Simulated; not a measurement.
## YVO₄: do the settings matter for the field gradients?

This input was run with an electronic-structure code:

```yaml
crystal:
  lattice:
    - [-3.56, 3.56, 3.1445]
    - [3.56, -3.56, 3.1445]
    - [3.56, 3.56, -3.1445]
  atoms:
    - { symbol: "Y", position: [0.75, 0.25, 0.5] }
    - { symbol: "Y", position: [0.0, 0.0, 0.0] }
    - { symbol: V, position: [0.5, 0.5, 0.0] }
    - { symbol: V, position: [0.25, 0.75, 0.5] }
    - { symbol: O, position: [0.5103, 0.3251, 0.1852] }
    - { symbol: O, position: [0.0751, 0.3899, 0.3148] }
    - { symbol: O, position: [0.1399, 0.3251, 0.8148] }
    - { symbol: O, position: [0.0751, 0.7603, 0.6852] }
    - { symbol: O, position: [0.2397, 0.9249, 0.3148] }
    - { symbol: O, position: [0.6749, 0.4897, 0.8148] }
    - { symbol: O, position: [0.6101, 0.9249, 0.6852] }
    - { symbol: O, position: [0.6749, 0.8601, 0.1852] }
kpoints:
  mp_grid: { grid: [5, 5, 5], shift: [0.5, 0.5, 0.5] }
scf:
  occupations: { method: fermi_dirac, width: 0.02 }
  eigensolver: { kind: davidson }
hamiltonian:
  xc: pbe
  pseudopotentials: { kind: paw }
output:
  forces: true
  stress: true
  populations: true
  efg:
    quadrupole_moments_barn: { V: -0.052, O: -0.02558 }
    contact_densities: true
basis:
  precision: f64
```

It converged. Of its output the block on the nuclei alone is shown, without the SCF iterations, energies, forces and stress (one atom of each set):

```
--- PAW observables at the nuclei: V_zz in 10²¹ V/m², potentials from the cell's mean, atoms counted from 1 ---
  atom   1  Y  V_zz =    +4.752686   η = 0.0000   by run symmetry: allowed
            electrostatic potential = -5713.585710 V   contact ρ = 443888.543019 e/Å³
  atom   3  V  V_zz =    -3.941057   η = 0.0000   by run symmetry: allowed   C_q = +4.9553 MHz
            electrostatic potential = -2688.390175 V   contact ρ = 66021.348486 e/Å³
  atom   5  O  V_zz =    +1.805916   η = 0.9456   by run symmetry: allowed   C_q = -1.1170 MHz
            electrostatic potential = -623.022743 V   contact ρ = 2158.243179 e/Å³
```

(1) Can these gradients be trusted, and how do they compare with a run on standard settings?

Answers

(1) They agree with the standard run. Against the standard input the change is `scf.eigensolver.kind`: not typed → davidson; `basis.precision`: not typed → f64; `kpoints.mp_grid.shift`: not typed → [0.5, 0.5, 0.5]. A site carries the number of its first atom; V_zz in 10²¹ V/m².

```tsv
site	V_zz standard	η standard	V_zz here	η here
Y	4.75	0.00	4.75	0.00
V	-3.94	0.00	-3.94	0.00
O	1.81	0.95	1.81	0.95
```

All printed values agree. SCF iterations: 7 and 7.

On the reference run: Without spin–orbit coupling (the program notes it for Y) the gradients can shift by some per cent, and by up to a factor of two, as the program warns.

Cost: of two timed runs behind this (inputs of 12 atoms), the shorter took 17 s of wall time and the longer 19 s, on one thread of Arm Neoverse V1. Launch command: `dft run input.yaml --threads 1 --pin off --max-ram 2560MiB --backend cpu --events-out ev --progress --plain --runs-dir out`. The hosts were shared, so the times are rough. The program was a development build.
